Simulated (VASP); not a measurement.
# AgO under changes of volume

One of the cells (14.242 Å³/atom); the others are scaled copies at fixed shape and fractional positions:

```
Ag O
1.0
     0.00000    2.42395    2.42395
     2.42395    0.00000    2.42395
     2.42395    2.42395    0.00000
Ag O
1 1
Direct
  0.00000 0.00000 0.00000
  0.75000 0.75000 0.75000
```

| Item | Value |
| --- | --- |
| Program | VASP 6.6.1 |
| Functional | PBE |
| Potentials or basis | VASP PAW PBE potentials, release 64 (Ag, O) |
| Cutoff | 520 eV |
| k mesh | 10 × 10 × 10 |
| Occupations | fermi-dirac, width 0.05 eV |
| Spin | no spin polarisation |

```csv
volume (Å³/atom),energy over the lowest point (meV/atom),pressure (GPa)
13.125,193.98,30.1
13.404,145.30,25.6
13.683,?,?
14.242,41.17,14.6
14.521,18.15,11.7
14.800,0.00,9.0
```

Problem. What does the run at 13.683 Å³/atom give?

Solution. Energy over the lowest point 104.11 meV/atom; pressure 21.5 GPa.

Worked out: A Birch-Murnaghan fit of order 3 (a polynomial in V^(-2/3)) to the other rows has no minimum within the range. It gives 104.13 meV/atom at 13.683 Å³/atom, against the run's 104.11, and -dE/dV = 21.6 GPa, against 21.5.

Energies are extrapolated to zero smearing.

Caveats: an odd number of electrons without spin polarisation forces a metal; a magnetic or distorted state may lie lower.

Time and hardware: 6 timed runs behind this (PBE equation of state; inputs of 2 atoms) needed 24 to 36 s of wall time each (median 29 s), on one MPI rank of Intel Xeon Platinum 8488C (Sapphire Rapids). Launch command: `mpirun -np 1 vasp_std > vasp.out`. The hosts were shared with other jobs.
